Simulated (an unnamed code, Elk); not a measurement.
## Th: eigenvalues along the path

```
CELL_PARAMETERS angstrom
-2.05500 2.05500 2.05500
2.05500 -2.05500 2.05500
2.05500 2.05500 -2.05500
ATOMIC_POSITIONS crystal
Th 0.00000 0.00000 0.00000
```

The geometry is COD entry 9008553, unchecked; take it as a test cell.

Spin–orbit coupling is left out, though it moves levels of the heavy atoms by tenths of an eV or more.

Theory: Elk 11.2.3 with local patches, DFT, PBE, all-electron APW+lo, Dirac cores, scalar-relativistic bands.

Numerical set-up: a Γ-centred 10×10×10 k mesh, Fermi–Dirac smearing of 0.0272 eV, R·Kmax = 8 on the mean sphere radius, lmax = 10, no spin polarisation; local orbitals for empty d or f shells were added to the species files; the unnamed code's LAPW agrees with Elk's plain run of this crystal in finding no gap (where the two part, Elk's levels and gaps are left out).

Path points, in fractions of the reciprocal vectors: Γ (0.000, 0.000, 0.000), H (0.500, -0.500, 0.500), N (0.000, 0.000, 0.500), P (0.250, 0.250, 0.250). Levels in eV from the Fermi level; bands 7 to 18, counted from the lowest band of the run. The gap is zero.

```
# k(1/Å) point b7 b8 b9 b10 b11 b12 b13 b14 b15 b16 b17 b18
0.000 Γ -16.50 -16.50 -16.50 -4.61 1.16 1.16 1.16 1.33 1.33 1.33 2.94 2.94
0.076 - -16.52 -16.51 -16.51 -4.56 1.04 1.04 1.13 1.32 1.46 1.46 2.92 2.96
0.153 - -16.58 -16.53 -16.53 -4.40 0.87 0.87 1.03 1.32 1.66 1.66 2.84 2.99
0.229 - -16.67 -16.57 -16.57 -4.14 0.74 0.74 0.88 1.31 1.87 1.87 2.75 3.05
0.306 - -16.80 -16.62 -16.62 -3.80 0.63 0.63 0.67 1.31 2.04 2.04 2.63 3.14
0.382 - -16.94 -16.69 -16.69 -3.40 0.42 0.57 0.57 1.30 2.19 2.19 2.51 3.25
0.459 - -17.08 -16.77 -16.77 -2.94 0.15 0.54 0.54 1.30 2.31 2.31 2.39 3.38
0.535 - -17.23 -16.86 -16.86 -2.46 -0.14 0.56 0.56 1.30 2.24 2.41 2.41 3.53
0.611 - -17.36 -16.95 -16.95 -1.97 -0.44 0.63 0.63 1.31 2.08 2.49 2.49 3.63
0.688 - -17.48 -17.05 -17.05 -1.51 -0.73 0.73 0.73 1.32 1.89 2.57 2.57 3.56
0.764 - -17.59 -17.15 -17.15 -1.13 -1.02 0.86 0.86 1.33 1.68 2.64 2.64 3.49
0.841 - -17.67 -17.26 -17.26 -1.29 -0.86 1.02 1.02 1.36 1.50 2.71 2.71 3.44
0.917 - -17.74 -17.36 -17.36 -1.55 -0.79 1.18 1.18 1.37 1.40 2.75 2.75 3.37
0.994 - -17.78 -17.45 -17.45 -1.77 -0.92 1.36 1.36 1.39 1.42 2.84 2.84 3.33
1.070 - -17.80 -17.54 -17.54 -1.97 -1.20 1.42 1.52 1.52 1.52 2.91 2.91 3.29
1.147 - -17.82 -17.61 -17.61 -2.15 -1.53 1.44 1.63 1.65 1.65 2.98 2.98 3.25
1.223 - -17.82 -17.68 -17.68 -2.29 -1.86 1.46 1.74 1.76 1.76 3.04 3.04 3.21
1.299 - -17.81 -17.73 -17.73 -2.41 -2.15 1.48 1.83 1.84 1.84 3.09 3.09 3.19
1.376 - -17.81 -17.77 -17.77 -2.49 -2.37 1.49 1.89 1.90 1.90 3.12 3.12 3.17
1.452 - -17.80 -17.79 -17.79 -2.54 -2.51 1.53 1.94 1.95 1.95 3.15 3.15 3.17
1.529 H -17.80 -17.80 -17.80 -2.55 -2.55 1.54 1.96 1.96 1.96 3.17 3.17 3.17
1.606 - -17.81 -17.79 -17.78 -2.53 -2.51 1.51 1.91 1.94 1.96 3.15 3.15 3.16
1.683 - -17.83 -17.77 -17.74 -2.46 -2.39 1.50 1.82 1.90 1.97 3.12 3.14 3.16
1.760 - -17.87 -17.73 -17.68 -2.34 -2.20 1.46 1.65 1.86 2.01 3.09 3.12 3.16
1.838 - -17.92 -17.68 -17.58 -2.19 -1.93 1.37 1.42 1.83 2.05 3.05 3.09 3.16
1.915 - -17.98 -17.61 -17.47 -2.01 -1.60 1.12 1.23 1.82 2.10 3.00 3.06 3.16
1.992 - -18.05 -17.54 -17.35 -1.84 -1.21 0.79 1.01 1.83 2.17 2.94 3.02 3.16
2.069 - -18.11 -17.47 -17.21 -1.73 -0.77 0.51 0.75 1.85 2.23 2.89 2.96 3.17
2.146 - -18.18 -17.39 -17.06 -1.73 -0.30 0.37 0.46 1.88 2.32 2.85 2.92 3.20
2.224 - -18.24 -17.31 -16.92 -1.87 0.16 0.18 0.41 1.91 2.40 2.80 2.89 3.25
2.301 - -18.29 -17.25 -16.80 -2.10 -0.12 0.58 0.63 1.94 2.49 2.76 2.87 3.34
2.378 - -18.34 -17.19 -16.68 -2.34 -0.35 0.81 1.03 1.97 2.58 2.72 2.86 3.29
2.455 - -18.37 -17.14 -16.60 -2.54 -0.53 1.01 1.32 1.97 2.65 2.67 2.85 3.21
2.533 - -18.39 -17.12 -16.55 -2.67 -0.64 1.16 1.49 1.98 2.66 2.69 2.85 3.17
2.610 N -18.40 -17.11 -16.53 -2.72 -0.68 1.21 1.54 1.99 2.65 2.70 2.85 3.16
2.687 - -18.38 -17.10 -16.53 -2.70 -0.67 1.21 1.52 1.98 2.65 2.66 2.84 3.16
2.764 - -18.32 -17.08 -16.53 -2.67 -0.63 1.20 1.44 1.99 2.53 2.65 2.83 3.16
2.841 - -18.22 -17.04 -16.52 -2.63 -0.57 1.19 1.27 1.96 2.37 2.61 2.80 3.16
2.919 - -18.09 -17.00 -16.52 -2.60 -0.48 1.00 1.18 1.93 2.23 2.57 2.77 3.15
2.996 - -17.93 -16.94 -16.52 -2.59 -0.38 0.66 1.15 1.90 2.13 2.50 2.75 3.14
3.073 - -17.75 -16.88 -16.51 -2.66 -0.25 0.36 1.14 1.85 2.09 2.43 2.74 3.13
3.150 - -17.54 -16.81 -16.51 -2.84 -0.10 0.17 1.13 1.79 2.06 2.34 2.73 3.12
3.227 - -17.33 -16.75 -16.51 -3.12 0.07 0.12 1.13 1.72 2.03 2.23 2.74 3.10
3.305 - -17.12 -16.68 -16.50 -3.46 0.20 0.24 1.13 1.64 1.97 2.11 2.77 3.03
3.382 - -16.92 -16.62 -16.50 -3.82 0.36 0.43 1.13 1.55 1.89 1.97 2.81 2.98
3.459 - -16.75 -16.57 -16.50 -4.15 0.57 0.63 1.14 1.46 1.77 1.80 2.86 2.95
3.536 - -16.61 -16.53 -16.50 -4.40 0.79 0.83 1.15 1.39 1.62 1.63 2.89 2.94
3.614 - -16.53 -16.51 -16.50 -4.56 1.01 1.03 1.16 1.34 1.45 1.46 2.93 2.94
3.691 Γ -16.50 -16.50 -16.50 -4.61 1.16 1.16 1.16 1.33 1.33 1.33 2.94 2.94
3.769 - -16.53 -16.50 -16.50 -4.56 1.01 1.01 1.17 1.35 1.45 1.45 2.94 2.94
3.846 - -16.62 -16.51 -16.51 -4.40 0.79 0.79 1.19 1.42 1.61 1.61 2.92 2.92
3.924 - -16.77 -16.53 -16.53 -4.14 0.56 0.56 1.23 1.52 1.75 1.75 2.90 2.90
4.002 - -16.95 -16.55 -16.55 -3.81 0.33 0.33 1.29 1.65 1.86 1.86 2.92 2.92
4.080 - -17.15 -16.58 -16.58 -3.43 0.12 0.12 1.36 1.78 1.93 1.93 2.93 2.93
4.158 - -17.35 -16.62 -16.62 -3.01 -0.07 -0.07 1.44 1.90 1.98 1.98 2.94 2.95
4.236 - -17.55 -16.67 -16.67 -2.58 -0.22 -0.22 1.54 2.02 2.03 2.03 2.90 2.98
4.314 - -17.72 -16.73 -16.73 -2.14 -0.33 -0.33 1.63 2.05 2.05 2.12 2.86 3.00
4.392 - -17.86 -16.80 -16.80 -1.71 -0.40 -0.40 1.74 2.07 2.07 2.20 2.80 3.01
4.470 - -17.96 -16.87 -16.87 -1.29 -0.42 -0.42 1.84 2.09 2.09 2.26 2.74 2.98
4.547 - -18.02 -16.96 -16.96 -0.87 -0.39 -0.39 1.95 2.12 2.12 2.31 2.66 2.96
4.625 - -18.04 -17.05 -17.05 -0.48 -0.32 -0.32 2.06 2.15 2.15 2.33 2.57 2.91
4.703 - -18.01 -17.14 -17.14 -0.21 -0.21 -0.11 2.17 2.19 2.19 2.33 2.43 2.85
4.781 - -17.94 -17.24 -17.24 -0.07 -0.07 0.23 2.22 2.22 2.22 2.27 2.32 2.77
4.859 - -17.83 -17.34 -17.34 0.10 0.10 0.50 1.96 2.26 2.26 2.30 2.38 2.69
4.937 - -17.68 -17.43 -17.43 0.28 0.28 0.62 1.69 2.29 2.29 2.29 2.47 2.61
5.015 P -17.52 -17.52 -17.52 0.45 0.45 0.45 1.58 2.29 2.29 2.29 2.55 2.55
5.093 - -17.60 -17.60 -17.34 0.04 0.59 0.59 1.63 2.26 2.26 2.34 2.53 2.53
5.170 - -17.68 -17.68 -17.17 -0.43 0.69 0.69 1.68 2.19 2.19 2.42 2.55 2.55
5.248 - -17.74 -17.74 -17.01 -0.85 0.72 0.72 1.71 2.12 2.12 2.55 2.59 2.59
5.326 - -17.79 -17.79 -16.88 -1.17 0.66 0.66 1.71 2.07 2.07 2.64 2.64 2.69
5.404 - -17.83 -17.83 -16.79 -1.38 0.50 0.50 1.70 2.03 2.03 2.69 2.69 2.84
5.482 - -17.86 -17.86 -16.75 -1.44 0.26 0.26 1.68 2.01 2.01 2.75 2.75 2.92
5.560 - -17.88 -17.88 -16.76 -1.35 -0.05 -0.05 1.67 2.00 2.00 2.80 2.80 2.97
5.638 - -17.89 -17.89 -16.82 -1.11 -0.40 -0.40 1.64 1.98 1.98 2.84 2.84 3.00
5.716 - -17.89 -17.89 -16.93 -0.77 -0.77 -0.76 1.62 1.97 1.97 2.89 2.89 3.03
5.793 - -17.88 -17.88 -17.06 -1.13 -1.13 -0.30 1.61 1.98 1.98 2.96 2.96 3.07
5.871 - -17.87 -17.87 -17.21 -1.47 -1.47 0.20 1.60 1.97 1.97 3.00 3.00 3.09
5.949 - -17.86 -17.86 -17.36 -1.78 -1.78 0.70 1.60 1.96 1.96 3.04 3.04 3.11
6.027 - -17.84 -17.84 -17.51 -2.05 -2.05 1.12 1.61 1.95 1.95 3.08 3.08 3.12
6.105 - -17.82 -17.82 -17.63 -2.26 -2.26 1.40 1.67 1.95 1.95 3.11 3.11 3.14
6.183 - -17.81 -17.81 -17.72 -2.42 -2.42 1.49 1.82 1.94 1.94 3.14 3.14 3.15
6.261 - -17.80 -17.80 -17.78 -2.52 -2.52 1.51 1.92 1.94 1.94 3.15 3.16 3.16
6.339 H -17.80 -17.80 -17.80 -2.55 -2.55 1.54 1.96 1.96 1.96 3.17 3.17 3.17
7.663 P -17.52 -17.52 -17.52 0.45 0.45 0.45 1.58 2.29 2.29 2.29 2.55 2.55
7.739 - -17.66 -17.51 -17.37 0.18 0.29 0.73 1.65 2.27 2.28 2.31 2.51 2.56
7.815 - -17.80 -17.48 -17.23 -0.07 -0.05 1.02 1.77 2.19 2.25 2.35 2.53 2.56
7.892 - -17.93 -17.44 -17.08 -0.53 -0.24 1.28 1.86 2.06 2.27 2.42 2.57 2.59
7.968 - -18.05 -17.38 -16.95 -1.01 -0.40 1.46 1.91 1.92 2.35 2.52 2.59 2.65
8.045 - -18.15 -17.32 -16.83 -1.47 -0.51 1.54 1.75 1.96 2.47 2.61 2.63 2.71
8.121 - -18.24 -17.26 -16.73 -1.89 -0.59 1.56 1.58 1.97 2.56 2.63 2.76 2.76
8.198 - -18.31 -17.20 -16.64 -2.24 -0.64 1.43 1.56 1.98 2.62 2.64 2.80 2.89
8.274 - -18.36 -17.15 -16.58 -2.50 -0.67 1.32 1.55 2.00 2.67 2.68 2.83 3.02
8.351 - -18.39 -17.12 -16.54 -2.66 -0.68 1.24 1.54 1.99 2.65 2.70 2.85 3.12
8.427 N -18.40 -17.11 -16.53 -2.72 -0.68 1.21 1.54 1.99 2.65 2.70 2.85 3.16
```

Wall time of the runs: unnamed code, 6.5 s. They ran on one thread of Arm Neoverse N1 or Intel Xeon Platinum 8488C (Sapphire Rapids), where recorded. Some hosts were shared, and the unnamed code was a development build.
